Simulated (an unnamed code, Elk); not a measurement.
BaTiO3: computed DOS

```
Ba Ti O
1.0
     4.00730    0.00000    0.00000
     0.00000    4.00730    0.00000
     0.00000    0.00000    4.00730
Ba Ti O
1 1 3
Direct
  0.50000 0.50000 0.50000
  0.00000 0.00000 0.00000
  0.50000 0.00000 0.00000
  0.00000 0.50000 0.00000
  0.00000 0.00000 0.50000
```

The cell is COD entry 1507757, as deposited and not checked against the literature; nothing was relaxed.

Spin–orbit coupling is left out, though it moves levels of the heavy atoms by tenths of an eV or more.

Method: DFT, PBE, all-electron APW+lo, Dirac cores, scalar-relativistic bands in Elk 11.2.3 with local patches.

Numerical set-up: a Γ-centred 6×6×6 k mesh, Fermi–Dirac smearing of 0.0272 eV, R·Kmax = 8 on the mean sphere radius, lmax = 10, no spin polarisation; local orbitals for empty d or f shells were added to the species files; the unnamed code's LAPW agrees with Elk's plain run of this crystal within 0.15 eV in the gap (where the two part, Elk's levels and gaps are left out).

Question: Which of the resolved shells contributes most in the top eV of the valence band?

Answer: O p, with 65 % of all states there; Ba p follows with 2 %.

Question: Where is the centre of the filled Ti d states between -14 eV and the top of the filled states?

Answer: -2.84 eV from the valence-band top.

Question: Tabulate the density of states.

Answer: States per eV and cell, averaged over 0.4 eV, from -4.8 to 3.9 eV, with energies (bin centres) from the valence-band top; empty bins are left out. The partial columns, the largest 5 alone, are parts inside the muffin-tin spheres by angular momentum, or the part between the spheres (interstitial), summed over atoms of an element.
```csv
E (eV),total,O p,interstitial,Ti d,Ba p,Ti p
-4.7,0.02,0.01,0.01,0.00,0.00,0.00
-4.3,1.17,0.57,0.43,0.10,0.00,0.01
-3.9,2.92,1.40,1.02,0.35,0.01,0.02
-3.5,3.98,1.88,1.34,0.61,0.03,0.04
-3.1,3.85,1.84,1.37,0.45,0.06,0.06
-2.7,5.92,2.90,2.17,0.45,0.17,0.12
-2.4,5.99,2.86,2.19,0.49,0.27,0.07
-2.0,3.71,1.87,1.34,0.29,0.13,0.02
-1.6,2.92,1.63,1.03,0.13,0.05,0.02
-1.2,3.40,2.08,1.11,0.08,0.05,0.02
-0.8,6.71,4.24,2.08,0.13,0.13,0.03
-0.4,4.73,3.11,1.40,0.07,0.09,0.01
0.0,1.36,0.94,0.39,0.01,0.01,0.00
0.3,0.01,0.01,0.00,0.00,0.00,0.00
1.5,0.01,0.00,0.00,0.01,0.00,0.00
1.9,0.31,0.01,0.08,0.22,0.00,0.00
2.3,1.28,0.08,0.29,0.89,0.00,0.00
2.6,1.95,0.18,0.40,1.34,0.00,0.00
3.0,3.06,0.37,0.55,2.10,0.00,0.00
3.4,5.10,0.67,0.82,3.55,0.01,0.00
3.8,3.40,0.42,0.50,2.43,0.01,0.00
```

Wall times with 5 atoms in the input: unnamed code, 77 s, on 2 threads of Arm Neoverse V1. The hosts were shared, so the times are rough. The unnamed code was a development build.
